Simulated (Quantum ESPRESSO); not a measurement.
C:

```
C
1.0
     0.00000    1.78337    1.78337
     1.78337    0.00000    1.78337
     1.78337    1.78337    0.00000
C
2
Direct
  0.75000 0.75000 0.75000
  0.50000 0.50000 0.50000
```

This isn't the form of C at room conditions, which is graphite.

Program: Quantum ESPRESSO 7.5. Alike in all runs: no spin polarisation; cell as given.

**Question.** Order these runs on this cell by their band gap on the k mesh, lowest first.
A. level PBE0; potentials or basis SG15 PBE 1.2; k mesh 10 × 10 × 10; cutoff (eV) 952; smearing fixed; SCF threshold 1e-07 Ry; q mesh for exact exchange 5 × 5 × 5; cutoff for exact exchange 1904.8 eV; mesh quality coarse
B. level PBEsol; potentials or basis GBRV 1.5 PBEsol; k mesh 13 × 13 × 13; cutoff (eV) 612; smearing fermi-dirac 0.05 eV; SCF threshold 4e-10 Ry; mesh quality not flagged
C. level LDA; potentials or basis PseudoDojo 0.4.1 SR LDA standard; k mesh 10 × 10 × 10; cutoff (eV) 1116; smearing fermi-dirac 0.05 eV; SCF threshold 4e-10 Ry; form of the LDA correlation PW92; k mesh for the Wannier functions 8 × 8 × 8; mesh quality not flagged

**Answer.** B (4.02 eV), C (4.18 eV), A (6.11 eV).

Caveats: some runs use coarse meshes; an odd mesh through Γ misses points on the zone boundary, where band edges often lie (some runs); the mesh is coarse for exact exchange, which widens gaps (some runs).

Not every run made on this cell is shown here.

Run times: 3 timed runs behind this (inputs of 2 atoms) took 4.7 s to 3 min of wall time each, on 1 to 2 threads or MPI ranks of Arm Neoverse N1 or Arm Neoverse V1. For example: PBEsol single point, 4.7 s on 2 MPI ranks; PBE0 single point, 2.1 min on 2 MPI ranks. This isn't a like-for-like benchmark. The hosts were shared with other jobs.
